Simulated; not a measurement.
SnIr: frozen-core PAW against all-electron methods

```
CELL_PARAMETERS angstrom
3.98000 0.00000 0.00000
-1.99000 3.44678 0.00000
0.00000 0.00000 5.63000
ATOMIC_POSITIONS crystal
Sn 0.33333 0.66667 0.25000
Sn 0.66667 0.33333 0.75000
Ir 0.00000 0.00000 0.00000
Ir 0.00000 0.00000 0.50000
```

Atom numbers follow the list: Sn1, Sn2, Ir3, Ir4.

Conventional cell: a = 3.980 Å, b = 3.980 Å, c = 5.630 Å, α = 90.00°, β = 90.00°, γ = 120.00°. Sn (atom 1) is surrounded by 6 Ir at 2.69 Å. Ir (atom 3) is surrounded by 6 Sn at 2.69 Å and 2 Ir at 2.81 Å.

The geometry is COD entry 1538816, unchecked; take it as a test cell. It differs from other determinations.

No spin–orbit coupling, which matters for the heavy atoms here.

Methods: DFT, PBE, PAW with the program's default frozen-core files, scalar-relativistic; DFT, PBE, all-electron LAPW, scalar-relativistic.

For PAW: a Γ-centred 11×11×7 k mesh, Fermi–Dirac smearing of 0.05 eV, cutoff 420 eV, no spin polarisation. LAPW targets a basis error of 1 meV/atom. The runs share mesh, smearing and spin set-up. Plane-wave (PAW) pressures include the program's estimate of the Pulay term.

Stress and pressure are positive in compression.

Levels count from the Fermi level.

PAW results:

```
                      quantity     PAW
                pressure (GPa)    5.18
               stress xx (GPa)    5.36
               stress zz (GPa)    4.82
highest filled level at A (eV)  -1.948
  lowest empty level at A (eV)   1.637
highest filled level at H (eV)  -1.845
  lowest empty level at H (eV)   0.223
```

(1) What does all-electron LAPW give for the same quantities?

Results:

(1) 
```
                      quantity    LAPW
                pressure (GPa)    5.13
               stress xx (GPa)    5.31
               stress zz (GPa)    4.77
highest filled level at A (eV)  -1.948
  lowest empty level at A (eV)   1.639
highest filled level at H (eV)  -1.845
  lowest empty level at H (eV)   0.223
```

Cost: of two timed runs behind this (inputs of 4 atoms), the shorter took 35 s of wall time and the longer 2.8 min, on one thread (processor not recorded). The program was a development build.
